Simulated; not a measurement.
A relaxation computed with an electronic-structure code, from input to last step.

```yaml
crystal:
  lattice:
    - [11.3, 0.0, 0.0]
    - [0.0, 9.3, 0.0]
    - [0.0, 0.0, 2.6584767317]
  atoms:
    - { symbol: Ba, position: [0.4001240166, 0.5, 0.0], spin: 0.5 }
    - { symbol: O, position: [0.5998759834, 0.5, 0.5], spin: 0.5 }
basis:
  ecutwfc: 420
kpoints:
  mp_grid: { grid: [1, 1, 24] }
hamiltonian:
  xc: pbe
scf:
  occupations: { method: gaussian, width: 0.05 }
output:
  forces: true
  stress: true
  eigenvalues: true
  populations: true
  write_density: true
  write_potential: true
  elf: true
  volumetric_format: npy
magnetization:
  spin_polarized: true
relax:
  adjacent_minimum: "off"
  f_tol: 0.01
  max_steps: 45
  cell: { fix: [a, b, alpha, beta, gamma], stress_tol: 0.03 }
```

```bash
dft run input.yaml --threads 2 --pin off --max-ram 5120MiB --backend cpu --events-out ev --progress --plain --runs-dir out
```

Level of theory: DFT PBE, scalar-relativistic, plane waves, PAW.

Of 26 frames 10 are shown, positions in Å and forces in eV/Å; the SCF threshold varies from step to step. Steps run on the plane waves of an earlier cell, with a Pulay correction in the pressure. The basis is chosen afresh for the last frame, the zero of the energies, and can be on the way; energy and pressure step there, also at an unchanged geometry. Here that happened at steps 11 (-185 meV/atom, 0.8 GPa), 19 (-26 meV/atom, 0.1 GPa), 23 (-2 meV/atom, 0.0 GPa); the frames before carry an error of that size.

```xyz
2
Lattice="11.3000 0.0000 0.0000 0.0000 9.3000 0.0000 0.0000 0.0000 2.6585" Properties=species:S:1:pos:R:3:forces:R:3 pbc="T T T" step=1 free_energy_over_end_meV_per_atom=2394.33 pressure_GPa=1.00
Ba    4.5214    4.6500    0.0000    3.1460    0.0000    0.0000
O     6.7786    4.6500    1.3292   -3.1460    0.0000    0.0000
2
Lattice="11.3000 0.0000 0.0000 0.0000 9.3000 0.0000 0.0000 0.0000 2.9722" Properties=species:S:1:pos:R:3:forces:R:3 pbc="T T T" step=4 free_energy_over_end_meV_per_atom=883.26 pressure_GPa=1.34
Ba    4.8367    4.6500    0.0000    1.2360    0.0000    0.0000
O     6.4633    4.6500    1.4861   -1.2360    0.0000    0.0000
2
Lattice="11.3000 0.0000 0.0000 0.0000 9.3000 0.0000 0.0000 0.0000 3.3654" Properties=species:S:1:pos:R:3:forces:R:3 pbc="T T T" step=7 free_energy_over_end_meV_per_atom=399.15 pressure_GPa=0.35
Ba    4.9604    4.6500    0.0000   -0.0070    0.0000    0.0000
O     6.3396    4.6500    1.6827    0.0070    0.0000    0.0000
2
Lattice="11.3000 0.0000 0.0000 0.0000 9.3000 0.0000 0.0000 0.0000 3.5308" Properties=species:S:1:pos:R:3:forces:R:3 pbc="T T T" step=9 free_energy_over_end_meV_per_atom=360.20 pressure_GPa=-0.21
Ba    4.9979    4.6500    0.0000    0.0290    0.0000    0.0000
O     6.3021    4.6500    1.7654   -0.0290    0.0000    0.0000
2
Lattice="11.3000 0.0000 0.0000 0.0000 9.3000 0.0000 0.0000 0.0000 3.6657" Properties=species:S:1:pos:R:3:forces:R:3 pbc="T T T" step=12 free_energy_over_end_meV_per_atom=110.38 pressure_GPa=0.42
Ba    5.0330    4.6500    0.0000   -0.0390    0.0000    0.0000
O     6.2670    4.6500    1.8328    0.0390    0.0000    0.0000
2
Lattice="11.3000 0.0000 0.0000 0.0000 9.3000 0.0000 0.0000 0.0000 4.0611" Properties=species:S:1:pos:R:3:forces:R:3 pbc="T T T" step=15 free_energy_over_end_meV_per_atom=34.47 pressure_GPa=0.03
Ba    5.1515    4.6500    0.0000   -0.0420    0.0000    0.0000
O     6.1485    4.6500    2.0306    0.0420    0.0000    0.0000
2
Lattice="11.3000 0.0000 0.0000 0.0000 9.3000 0.0000 0.0000 0.0000 4.0929" Properties=species:S:1:pos:R:3:forces:R:3 pbc="T T T" step=18 free_energy_over_end_meV_per_atom=34.62 pressure_GPa=-0.03
Ba    5.1597    4.6500    0.0000   -0.0020    0.0000    0.0000
O     6.1403    4.6500    2.0465    0.0020    0.0000    0.0000
2
Lattice="11.3000 0.0000 0.0000 0.0000 9.3000 0.0000 0.0000 0.0000 4.1577" Properties=species:S:1:pos:R:3:forces:R:3 pbc="T T T" step=20 free_energy_over_end_meV_per_atom=4.02 pressure_GPa=0.04
Ba    5.1821    4.6500    0.0000    0.0140    0.0000    0.0000
O     6.1179    4.6500    2.0789   -0.0140    0.0000    0.0000
2
Lattice="11.3000 0.0000 0.0000 0.0000 9.3000 0.0000 0.0000 0.0000 4.2563" Properties=species:S:1:pos:R:3:forces:R:3 pbc="T T T" step=23 free_energy_over_end_meV_per_atom=0.05 pressure_GPa=0.00
Ba    5.2224    4.6500    0.0000   -0.0100    0.0000    0.0000
O     6.0776    4.6500    2.1281    0.0100    0.0000    0.0000
2
Lattice="11.3000 0.0000 0.0000 0.0000 9.3000 0.0000 0.0000 0.0000 4.2685" Properties=species:S:1:pos:R:3:forces:R:3 pbc="T T T" step=26 free_energy_over_end_meV_per_atom=0.00 pressure_GPa=-0.01
Ba    5.2264    4.6500    0.0000    0.0000    0.0000    0.0000
O     6.0736    4.6500    2.1343    0.0000    0.0000    0.0000
```

It took 5.3 min on 2 threads of Intel(R) Xeon(R) Platinum 8259CL CPU @ 2.50GHz (Skylake/Cascade Lake) (shared host), peak memory 0.72 GiB.

Spin-orbit coupling is left out, which matters for the bands of heavy elements.